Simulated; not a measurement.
A run on Ni₃Sn that went wrong

Intended: Ni₃Sn, PBE, plane waves and PAW. The input:

```yaml
crystal:
  lattice:
    - [0.0, 5.6502833645, 5.6502833645]
    - [5.6502833645, 0.0, 5.6502833645]
    - [5.6502833645, 5.6502833645, 0.0]
  atoms:
    - { symbol: Ni, position: [0.5, 0.5, 0.5] }
    - { symbol: Ni, position: [0.25, 0.25, 0.25] }
    - { symbol: Ni, position: [0.75, 0.75, 0.75] }
    - { symbol: Sn, position: [0.0, 0.0, 0.0] }
basis:
  ecutwfc: 420
kpoints:
  mp_grid: { grid: [4, 4, 4] }
hamiltonian:
  xc: pbe
scf:
  occupations: { method: gaussian, width: 0.1 }
  max_iter: 98
output:
  forces: true
  stress: true
  eigenvalues: true
```

Command:

```bash
dft run input.yaml --threads 1 --pin off --max-ram 2560MiB --backend cpu --events-out ev --progress --plain --runs-dir out
```

Output, shortened (HF is the Harris–Foulkes energy, dr2 the density residual in eV):

```text
Pseudopotential: Ni, paw, valence charge 18, recommended cutoff 420 eV (normal)
Pseudopotential: Sn, paw, valence charge 14, recommended cutoff 420 eV (normal)
Crystal: 4 atoms, lattice volume = 360.779 Å³
Basis set: ecut = 420 eV, 7119 PW (Γ), exchange–correlation on 108×108×108 points (8 copies of the dense FFT grid, shifted against one another)
Bands: 41, of which v1, the nominal top of the filled ones, is band 34 counted from 1 (33 counted from 0)
Symmetry: 48 space group operations
Space group: Fm-3m (ITA 225), of the structure as read, at distance tolerance 7.1e-5 Å
k-points: 8 of 64
Initial density: superposition of atomic densities, corrected by the library's trained network
SCF iter   1: HF=-23526.771993 eV  Δρ=4.77e-2  dr2=9.98e0
SCF iter   2: HF=-23526.361054 eV  Δρ=6.53e-2  dr2=1.52e1
SCF iter   3: HF=-23526.243232 eV  Δρ=1.00e-2  dr2=6.48e-1
SCF iter   4: HF=-23526.777347 eV  Δρ=6.80e-2  dr2=2.85e1  recentre
   ...
SCF iter  15: HF=-23526.361669 eV  Δρ=8.38e-5  dr2=3.00e-5
SCF iter  16: HF=-23526.361645 eV  Δρ=6.13e-5  dr2=1.63e-5
SCF iter  17: F=-23526.361645 eV  HF=-23526.361645 eV  Δρ=3.91e-6  dr2=4.26e-8
SCF 1 converged in 17 iterations: F = -23526.361645 eV  dr2 = 4.26e-8
SCF converged after 17 iterations
Free energy (F): -23526.361645 eV
E sigma→0 (E₀):  -23526.243076 eV
Entropy (-TS):   -0.237140 eV (-59.285 meV/atom)
Fermi energy:    -0.968917 eV
--- Forces (eV/Å), atoms counted from 1 ---
  atom   1  Ni     0.00000000    -0.00000000    -0.00000000
  atom   2  Ni    -0.00000000     0.00000000    -0.00000000
  atom   3  Ni    -0.00000000     0.00000000    -0.00000000
  atom   4  Sn    -0.00000000     0.00000000    -0.00000000
--- Stress (GPa, compression-positive) ---
       -2.194134      -0.000000       0.000000
        0.000000      -2.194134       0.000000
       -0.000000       0.000000      -2.194134
  P = ⅓ Tr σ = -2.1941 GPa (-21.941 kbar)
```

**Question.** Which fault does the input hold?
A. Lattice vectors in bohr read as angstrom
B. An atom listed twice
C. A functional's name that the program doesn't know
D. Plain mixing at a large step in a long cell
E. An SCF threshold too tight for the iterations allowed

**Answer.** A. Every length is 1.89 times too long, so the atoms are nearly free. The cure is the vectors in angstrom.

Mended input, as a difference (which also takes the mesh and iteration limit of the reference run):

```diff
 crystal:
   lattice:
-    - [0.0, 5.6502833645, 5.6502833645]
-    - [5.6502833645, 0.0, 5.6502833645]
-    - [5.6502833645, 5.6502833645, 0.0]
+    - [0.0, 2.99, 2.99]
+    - [2.99, 0.0, 2.99]
+    - [2.99, 2.99, 0.0]
 kpoints:
-  mp_grid: { grid: [4, 4, 4] }
+  mp_grid: { grid: [12, 12, 12] }
 scf:
-  max_iter: 98
```

With the mended input the run converges and gives a pressure of -3.26 GPa, no gap. The faulty run's energy lay 4.40 eV per atom higher.

The mended run took 11 s on 1 thread of Arm Neoverse V1, with other jobs on the host, peak memory 0.41 GiB.